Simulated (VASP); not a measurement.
Set up this calculation in VASP 6.6.1, as the native input.

```
Task                   : single point
Functional             : PBE
Potentials or basis    : VASP PAW PBE potentials, release 64 (B, P)
Cutoff                 : 520 eV
k mesh                 : 12 × 12 × 6
Occupations            : gaussian, width 0.05 eV
Spin                   : no spin polarisation
Dipole correction      : no
Further INCAR settings : ALGO = Fast; EDIFF = 1e-07; NBANDS = 16
```

The structure of BP lies in POSCAR:

```
BP
1.0
    3.1997587598      0.0000000000      0.0000000000
   -1.5998793799      2.7710723720      0.0000000000
    0.0000000000      0.0000000000      5.3055677954
B P
2 2
Direct
    0.6666666667      0.3333333333      0.5003782292
    0.3333333333      0.6666666667      0.0003782292
    0.6666666667      0.3333333333      0.8746217708
    0.3333333333      0.6666666667      0.3746217708
```

Measurements of this composition are mostly on another form, of space group No. 216.

One way to write it, as run:

INCAR

```
ALGO = Fast
EDIFF = 1E-7
ENCUT = 520
GGA = PE
ISIF = 2
ISMEAR = 0
LASPH = True
LCHARG = False
LREAL = False
LWAVE = False
NBANDS = 16
NELM = 100
PREC = Accurate
SIGMA = 0.05
```

KPOINTS

```
k-points
0
Gamma
  12 12 6
```

Potentials or basis: VASP PAW PBE potentials, release 64 (B, P).

Launch:

```sh
$ cat potpaw_PBE.64/B/POTCAR potpaw_PBE.64/P/POTCAR > POTCAR
$ mpirun -np 1 vasp_std > vasp.out
```

It gave:

```json
{
 "Pressure": "-0.2 GPa",
 "Band gap on the k mesh": "1.07 eV, indirect (least direct gap 2.73 eV)"
}
```

It took 55 s on 1 thread of AMD EPYC 7R13 Processor (Zen 3), with other jobs on the host, peak memory 0.15 GiB.
